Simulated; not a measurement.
# GaN (P6_3mc): notebook

The runs below take GaN through single point, equation of state, with LDA.

All numbers are computed with an electronic-structure code; they aren't measurements. Logs are shortened: lines on timing, memory, paths and dates and some standing lists are left out, and cuts for length are marked.

## Step 1: Starting point

It takes space group P6_3mc (No. 186, hexagonal). The conventional cell has a = 3.212 Å, b = 3.212 Å, c = 10.357 Å, α = 90.00°, β = 90.00°, γ = 120.00°. Ga (site symmetry 3m) is surrounded by 4 N at 1.95 to 2.00 Å. Around Ga (site symmetry 3m) lie 3 N at 1.94 Å. N (site symmetry 3m) has 4 Ga at 1.94 to 2.00 Å as nearest neighbours. Around N (site symmetry 3m) lie 3 Ga at 1.95 Å.

The cell is a database's computed one.

## Step 2: Single point, LDA, 10.87 Å³/atom (volume scaled by 0.94)

Contents of input.yaml:

```yaml
crystal:
  lattice:
    - [3.1459778032, 0.0, 0.0]
    - [-1.5729889016, 2.7244966974, 0.0]
    - [0.0, 0.0, 10.1454165942]
  atoms:
    - { symbol: Ga, position: [0.0, 0.0, 0.785868] }
    - { symbol: Ga, position: [0.6666666667, 0.3333333333, 0.037349] }
    - { symbol: Ga, position: [0.3333333333, 0.6666666667, 0.537349] }
    - { symbol: Ga, position: [0.0, 0.0, 0.285868] }
    - { symbol: "N", position: [0.0, 0.0, 0.093038] }
    - { symbol: "N", position: [0.6666666667, 0.3333333333, 0.343745] }
    - { symbol: "N", position: [0.0, 0.0, 0.593038] }
    - { symbol: "N", position: [0.3333333333, 0.6666666667, 0.843745] }
hamiltonian:
  xc: lda
  pseudopotentials: { kind: paw }
kpoints:
  mp_grid: { grid: [10, 10, 3] }
scf:
  occupations: { method: fermi_dirac, width: 0.05 }
output:
  forces: true
  stress: true
  eigenvalues: true
```

Potentials or basis: built-in PAW.

On the command line:

```sh
$ dft run input.yaml --threads 4 --pin off --max-ram 11264MiB --backend cpu --events-out ev --progress --plain --runs-dir out
```

Output:

```text
Warning: RAYON_NUM_THREADS=4 ignored (pool sized by the plan → 4); use --threads N
Engine: dft, aarch64-unknown-linux-gnu
Pseudopotentials: kind: paw
Pseudopotential: Ga, paw, valence charge 13, recommended cutoff 420 eV (normal), Ga.paw
Pseudopotential: N, paw, valence charge 5, recommended cutoff 420 eV (normal), N.paw
Functional definition: SPW92
  exchange = slater_x
  correlation = pw_c
Crystal: 8 atoms, lattice volume = 86.958 Å³
Basis set: ecut = 420 eV, 1677 PW (Γ)
Bands: 44, of which v1, the nominal top of the filled ones, is band 36 counted from 1 (35 counted from 0)
Symmetry: 12 space group operations
Space group: P63mc (ITA 186), of the structure as read, at distance tolerance 4.4e-5 Å
k-points: 28 of 300 (time reversal used)
Non-local potential: Ga, projectors of the file, l = 0: 2, l = 1: 2, l = 2: 3, l = 3: 1
Non-local potential: N, projectors of the file, l = 0: 2, l = 1: 2, l = 2: 1
PAW form: soft (Blöchl's): semilocal exchange-correlation on the pseudo side does not see the compensation charge
PAW frozen core: Ga, regenerated for the run's functional, and the local potential with it (the file was generated under x = pbe(κ = 0.804, μ = 0.2195149727645171), c = pbe(β = 0.06672455060314922))
PAW frozen core: N, regenerated for the run's functional, and the local potential with it (the file was generated under x = pbe(κ = 0.804, μ = 0.2195149727645171), c = pbe(β = 0.06672455060314922))
PAW one-centre angular grid: Ga, 590 points (default); XC on 64 Gauss nodes
PAW one-centre angular grid: N, 110 points (default); XC on 64 Gauss nodes
Initial density: superposition of atomic densities (neutral atoms: chi_scale 0, normalization atom), corrected by the library's trained network
Initial wavefunctions: pseudopotential atomic-orbital guess
Functional: x = slater, c = lda
SCF iter   1: F=—  HF=-16326.024979 eV  |F-HF|=—  |Δ(HF+E_count)|=         —  Δρ=1.25e-2  dr2=1.31e-1  ethr=1.77e-3  ⟨swp⟩=5.9  Hψ=4396  notcnv=0  defer=13
preconditioner: auto → Resta (q_TF=auto, 2.644 Å⁻¹)  ε∞=5.2  [insulator: Δε(μ)=1.187 eV  Ē_g=16.437 eV  σ=0.050 eV  W_gap=1.00  n_scr=38 (ndim 8)  ℏωp=33.8 eV  f_vac=0.002  D(μ)=0.00/eV (n_scr^D=0)  ε∞_Penn≈5.2]
SCF iter   2: F=—  HF=-16325.994167 eV  |F-HF|=—  |Δ(HF+E_count)|=   3.08e-2  Δρ=5.41e-3  dr2=2.75e-2  ethr=1.83e-4  ⟨swp⟩=2.0  Hψ=1605  notcnv=0  defer=75
SCF iter   3: F=—  HF=-16325.987226 eV  |F-HF|=—  |Δ(HF+E_count)|=   6.94e-3  Δρ=1.43e-3  dr2=8.55e-4  ethr=3.82e-5  ⟨swp⟩=2.0  Hψ=1653  notcnv=0  defer=48
automatic band count: iteration 3 solves 43 bands in place of 44: the levels show a gap, and the empty bands left out lie too high to hold charge; the band table lists the bands solved (type scf.n_extra_bands for more)
SCF iter   4: F=—  HF=-16325.986677 eV  |F-HF|=—  |Δ(HF+E_count)|=   5.50e-4  Δρ=5.28e-4  dr2=2.32e-4  ethr=1.19e-6  ⟨swp⟩=2.0  Hψ=1923  notcnv=0  defer=48
SCF iter   5: F=—  HF=-16325.986587 eV  |F-HF|=—  |Δ(HF+E_count)|=   8.95e-5  Δρ=1.04e-4  dr2=2.10e-5  ethr=3.22e-7  ⟨swp⟩=2.1  Hψ=2006  notcnv=0  defer=48
SCF iter   6: F=—  HF=-16325.986582 eV  |F-HF|=—  |Δ(HF+E_count)|=   4.79e-6  Δρ=3.25e-5  dr2=1.41e-6  ethr=2.91e-8  ⟨swp⟩=2.0  Hψ=1593  notcnv=0  defer=48
SCF iter   7: F=-16325.986582 eV  HF=-16325.986582 eV  |F-HF|=1.16e-7  |Δ(HF+E_count)|=   4.98e-7  Δρ=9.69e-6  dr2=5.31e-8  ethr=1.39e-10  ⟨swp⟩=7.4  Hψ=5852  notcnv=0
SCF 1 converged in 7 iterations: F = -16325.986582 eV  dr2 = 5.31e-8
SCF converged after 7 iterations
Free energy (F): -16325.986582 eV
Harris-Foulkes:  -16325.986582 eV  (|F-HF|=1.16e-7)
Internal energy: -16325.986582 eV  (E = F + TS)
E sigma→0 (E₀):  -16325.986582 eV
Entropy (-TS):   -0.000000 eV (-0.000 meV/atom)
Fermi energy:    11.245591 eV
--- Per-component energies (eV) ---
  E_band       = -2.399326
  E_kinetic    = 989.843828
  E_local      = -7543.294908  (includes V_loc(G=0)·N_el)
  E_nonlocal   = 1911.666686
  E_hartree    = 3470.755252
  E_xc         = -511.898521
  E_vxc        = -537.516726  (∫ρ·V_xc dr)
  E_paw        = -8140.735544  (= ΣΔE_a)
  E_vpaw       = -1764.611467  (= ΣTr[D̂ρ^β])
  E_aug_tail   = -0.000031  (compensation charges beyond the density's cutoff)
  E_ewald      = -6509.557440
  E_core_change = 7.234096  (= ΣΔE_core)
  E_smearing   = -0.000000  (= −TS)
  E_closure    = 0.000000  (closes the sum)
  Σ components = -16325.986582   (vs F -16325.986582, Δ=0.00e0)
--- Forces (eV/Å), atoms counted from 1 ---
  atom   1  Ga     0.00000000    -0.00000000    -0.00828693
  atom   2  Ga     0.00000000    -0.00000000    -0.30533279
  atom   3  Ga    -0.00000000     0.00000000    -0.30533279
  atom   4  Ga    -0.00000000     0.00000000    -0.00828693
  atom   5  N      0.00000000     0.00000000    -0.17017277
  atom   6  N     -0.00000000     0.00000000     0.48382687
  atom   7  N      0.00000000    -0.00000000    -0.17017277
  atom   8  N     -0.00000000    -0.00000000     0.48382687
  max |Σ_I F_I| component: 6.88e-5 eV/Å
--- Stress (GPa, compression-positive) ---
       -2.574727       0.000000       0.000000
        0.000000      -2.574727       0.000000
        0.000000       0.000000       3.947331
  P = ⅓ Tr σ = -0.4007 GPa (-4.007 kbar)
--- Band table (eV; the first three rows and the last of 28) ---
  k-point 0: bands = ["-6.1912", "-5.8331", "-5.0414", "-4.8903", "-3.9655", "-3.9655", "-3.9624", "-3.9624", "-3.7471", "-3.7392", "-3.7392", "-3.7339", "-3.7339", "-3.6826", "-3.3357", "-3.3357", "-3.3350", "-3.3350", "-3.0420", "-3.0420", "-3.0381", "-3.0381", "-2.8632", "-1.9317", "3.2427", "5.9570", "7.0472", "9.1288", "9.1288", "9.1723", "9.1723", "9.9917", "9.9917", "10.0201", "10.0201", "10.5753", "11.8626", "14.3128", "14.4059", "14.4911", "17.8075", "18.5540", "19.2293"]
  k-point 1: bands = ["-6.1181", "-5.9437", "-4.9853", "-4.9144", "-3.9647", "-3.9647", "-3.9631", "-3.9631", "-3.7382", "-3.7380", "-3.7380", "-3.7353", "-3.7353", "-3.7087", "-3.3355", "-3.3355", "-3.3351", "-3.3351", "-3.0411", "-3.0411", "-3.0391", "-3.0391", "-2.6413", "-2.1828", "3.7298", "4.8937", "8.1777", "9.1395", "9.1395", "9.1610", "9.1610", "9.6292", "9.9989", "9.9989", "10.0128", "10.0128", "12.6752", "13.7052", "14.4722", "14.5796", "18.0374", "18.4018", "19.4798"]
  k-point 2: bands = ["-6.0881", "-5.7644", "-4.9694", "-4.8572", "-3.9694", "-3.9689", "-3.9479", "-3.9455", "-3.7638", "-3.7578", "-3.7355", "-3.7319", "-3.6956", "-3.6058", "-3.3210", "-3.3151", "-3.3136", "-3.3100", "-3.0718", "-3.0557", "-3.0431", "-3.0378", "-2.7769", "-1.8460", "3.4085", "5.9250", "7.0066", "8.3163", "8.7503", "8.8486", "9.0446", "9.0529", "9.4620", "9.7526", "9.9682", "10.5139", "12.6470", "14.5661", "14.9953", "15.0497", "17.5213", "17.9771", "18.6644"]
  k-point 27: bands = ["-5.3336", "-5.3123", "-4.5222", "-4.5191", "-3.8871", "-3.8857", "-3.8467", "-3.8412", "-3.8082", "-3.8014", "-3.6681", "-3.6680", "-3.2525", "-3.2433", "-3.2097", "-3.2096", "-3.1318", "-3.1309", "-3.0594", "-3.0582", "-1.6208", "-1.5946", "-0.9288", "-0.8977", "3.5346", "3.6308", "3.9865", "4.3363", "5.0720", "5.2518", "6.2714", "6.4234", "7.3278", "8.1748", "9.3294", "9.4557", "13.6243", "13.7312", "16.9655", "17.4775", "17.4922", "17.8337", "18.4555"]
```

Run time: 2.8 s. Hardware: 4 threads of Arm Neoverse V1, shared host; peak memory 0.38 GiB.

What came out:

- Free energy: -16325.9866 eV
- Pressure: -0.4 GPa
- Largest force: 0.484 eV/Å
- Band gap on the k mesh: 1.29 eV, direct

Caveat: odd divisions of the mesh miss points on the zone boundary, where band edges often lie, so the gap on the mesh can be too wide; the pressure holds a Pulay correction of +0.7 GPa for the finite cutoff; the PAW data sets come from PBE, with cores solved anew for the run's functional, which leaves a small shift of forces and pressure.

## Step 3: Single point, LDA, 11.10 Å³/atom (volume scaled by 0.96)

Changes to input.yaml since step 2:

```diff
@@ -2,5 +2,5 @@
   lattice:
-    - [3.1459778032, 0.0, 0.0]
-    - [-1.5729889016, 2.7244966974, 0.0]
-    - [0.0, 0.0, 10.1454165942]
+    - [3.1681333064, 0.0, 0.0]
+    - [-1.5840666532, 2.743683926, 0.0]
+    - [0.0, 0.0, 10.216865544]
   atoms:
@@ -25 +25,5 @@
   eigenvalues: true
+  write_density: true
+  write_potential: true
+  elf: true
+  volumetric_format: npy
```

Potentials or basis: built-in PAW.

On the command line:

```sh
$ dft run input.yaml --threads 4 --pin off --max-ram 11264MiB --backend cpu --events-out ev --progress --plain --runs-dir out
```

It took 4.6 s on 4 threads of Arm Neoverse V1, shared host; peak memory 0.41 GiB.

Results (log left out):

```yaml
Free_energy: -16325.9583 eV
Pressure: -4.4 GPa
Largest_force: 0.336 eV/Å
Band_gap_on_the_k_mesh: 1.13 eV, direct
```

Caveat: odd divisions of the mesh miss points on the zone boundary, where band edges often lie, so the gap on the mesh can be too wide; the pressure holds a Pulay correction of +0.7 GPa for the finite cutoff; the PAW data sets come from PBE, with cores solved anew for the run's functional, which leaves a small shift of forces and pressure.

## Step 4: Single point, LDA, 11.33 Å³/atom (volume scaled by 0.98)

Changes to input.yaml since step 3:

```diff
@@ -2,5 +2,5 @@
   lattice:
-    - [3.1681333064, 0.0, 0.0]
-    - [-1.5840666532, 2.743683926, 0.0]
-    - [0.0, 0.0, 10.216865544]
+    - [3.1899831921, 0.0, 0.0]
+    - [-1.594991596, 2.762606482, 0.0]
+    - [0.0, 0.0, 10.2873289123]
   atoms:
```

On the command line:

```sh
$ dft run input.yaml --threads 4 --pin off --max-ram 11264MiB --backend cpu --events-out ev --progress --plain --runs-dir out
```

It took 4.2 s on 4 threads of Arm Neoverse V1, shared host; peak memory 0.41 GiB.

It converged, with:

* Free energy: -16325.8868 eV
* Pressure: -7.9 GPa
* Largest force: 0.205 eV/Å
* Band gap on the k mesh: 0.97 eV, direct

Caveat: odd divisions of the mesh miss points on the zone boundary, where band edges often lie, so the gap on the mesh can be too wide; the pressure holds a Pulay correction of +0.6 GPa for the finite cutoff; the PAW data sets come from PBE, with cores solved anew for the run's functional, which leaves a small shift of forces and pressure.

## Step 5: Single point, LDA, 11.56 Å³/atom

Changes to input.yaml since step 4:

```diff
@@ -2,5 +2,5 @@
   lattice:
-    - [3.1899831921, 0.0, 0.0]
-    - [-1.594991596, 2.762606482, 0.0]
-    - [0.0, 0.0, 10.2873289123]
+    - [3.2115377864, 0.0, 0.0]
+    - [-1.6057688932, 2.7812733083, 0.0]
+    - [0.0, 0.0, 10.35684]
   atoms:
@@ -25,5 +25 @@
   eigenvalues: true
-  write_density: true
-  write_potential: true
-  elf: true
-  volumetric_format: npy
```

On the command line:

```sh
$ dft run input.yaml --threads 4 --pin off --max-ram 11264MiB --backend cpu --events-out ev --progress --plain --runs-dir out
```

It took 3.1 s on 4 threads of Arm Neoverse V1, shared host; peak memory 0.39 GiB.

The run converged. Its results:

```yaml
Free_energy: -16325.7767 eV
Pressure: -11.1 GPa
Largest_force: 0.220 eV/Å
Band_gap_on_the_k_mesh: 0.82 eV, direct
```

Caveat: odd divisions of the mesh miss points on the zone boundary, where band edges often lie, so the gap on the mesh can be too wide; the pressure holds a Pulay correction of +0.6 GPa for the finite cutoff; the PAW data sets come from PBE, with cores solved anew for the run's functional, which leaves a small shift of forces and pressure.

## Step 6: Single point, LDA, 11.79 Å³/atom (volume scaled by 1.02)

Changes to input.yaml since step 5:

```diff
@@ -2,5 +2,5 @@
   lattice:
-    - [3.2115377864, 0.0, 0.0]
-    - [-1.6057688932, 2.7812733083, 0.0]
-    - [0.0, 0.0, 10.35684]
+    - [3.2328068684, 0.0, 0.0]
+    - [-1.6164034342, 2.7996928736, 0.0]
+    - [0.0, 0.0, 10.4254303433]
   atoms:
```

Potentials or basis: built-in PAW.

On the command line:

```sh
$ dft run input.yaml --threads 4 --pin off --max-ram 11264MiB --backend cpu --events-out ev --progress --plain --runs-dir out
```

Wall time 3.1 s (4 threads of Arm Neoverse V1, shared host); peak memory 0.39 GiB.

The run converged. Its results:

```yaml
Free_energy: -16325.6320 eV
Pressure: -13.9 GPa
Largest_force: 0.234 eV/Å
Band_gap_on_the_k_mesh: 0.68 eV, direct
```

Caveat: odd divisions of the mesh miss points on the zone boundary, where band edges often lie, so the gap on the mesh can be too wide; the pressure holds a Pulay correction of +0.6 GPa for the finite cutoff; the PAW data sets come from PBE, with cores solved anew for the run's functional, which leaves a small shift of forces and pressure.

## Step 7: Single point, LDA, 12.03 Å³/atom (volume scaled by 1.04)

Changes to input.yaml since step 6:

```diff
@@ -2,5 +2,5 @@
   lattice:
-    - [3.2328068684, 0.0, 0.0]
-    - [-1.6164034342, 2.7996928736, 0.0]
-    - [0.0, 0.0, 10.4254303433]
+    - [3.253799709, 0.0, 0.0]
+    - [-1.6268998545, 2.8178732069, 0.0]
+    - [0.0, 0.0, 10.4931298399]
   atoms:
```

On the command line:

```sh
$ dft run input.yaml --threads 4 --pin off --max-ram 11264MiB --backend cpu --events-out ev --progress --plain --runs-dir out
```

Run time: 3.1 s. Hardware: 4 threads of Arm Neoverse V1, shared host; peak memory 0.4 GiB.

It converged, with:

```
Free energy            : -16325.4571 eV
Pressure               : -16.4 GPa
Largest force          : 0.317 eV/Å
Band gap on the k mesh : 0.54 eV, direct
```

Caveat: odd divisions of the mesh miss points on the zone boundary, where band edges often lie, so the gap on the mesh can be too wide; the pressure holds a Pulay correction of +0.6 GPa for the finite cutoff; the PAW data sets come from PBE, with cores solved anew for the run's functional, which leaves a small shift of forces and pressure.

## Step 8: Single point, LDA, 12.26 Å³/atom (volume scaled by 1.06)

Changes to input.yaml since step 7:

```diff
@@ -2,5 +2,5 @@
   lattice:
-    - [3.253799709, 0.0, 0.0]
-    - [-1.6268998545, 2.8178732069, 0.0]
-    - [0.0, 0.0, 10.4931298399]
+    - [3.2745251067, 0.0, 0.0]
+    - [-1.6372625534, 2.8358219278, 0.0]
+    - [0.0, 0.0, 10.5599668638]
   atoms:
```

On the command line:

```sh
$ dft run input.yaml --threads 4 --pin off --max-ram 11264MiB --backend cpu --events-out ev --progress --plain --runs-dir out
```

Wall time 3.1 s (4 threads of Arm Neoverse V1, shared host); peak memory 0.4 GiB.

Results (log left out):

* Free energy: -16325.2549 eV
* Pressure: -18.6 GPa
* Largest force: 0.413 eV/Å
* Band gap on the k mesh: 0.41 eV, direct

Caveat: odd divisions of the mesh miss points on the zone boundary, where band edges often lie, so the gap on the mesh can be too wide; the pressure holds a Pulay correction of +0.6 GPa for the finite cutoff; the PAW data sets come from PBE, with cores solved anew for the run's functional, which leaves a small shift of forces and pressure.

## Step 9: Equation of state, LDA

Potentials or basis: built-in PAW.

This step only gathers the single runs of the series.

Results:

| Property | Result |
| --- | --- |
| Equilibrium volume | 10.85 Å³/atom (rough: see the caveat) |
| Bulk modulus at fixed shape and positions | 200 GPa (rough) |

Energy against volume, from the lowest point:
| volume (Å³/atom) | energy (meV/atom) |
| --- | --- |
| 10.870 | 0.00 |
| 11.101 | 3.54 |
| 11.332 | 12.48 |
| 11.564 | 26.24 |
| 11.795 | 44.32 |
| 12.026 | 66.18 |
| 12.257 | 91.46 |

Caveat: the minimum lies near or beyond the end of the volumes run; the cell was scaled at fixed shape and fractional positions, which overstates the stiffness of a crystal with free parameters, most of all of layers and chains.
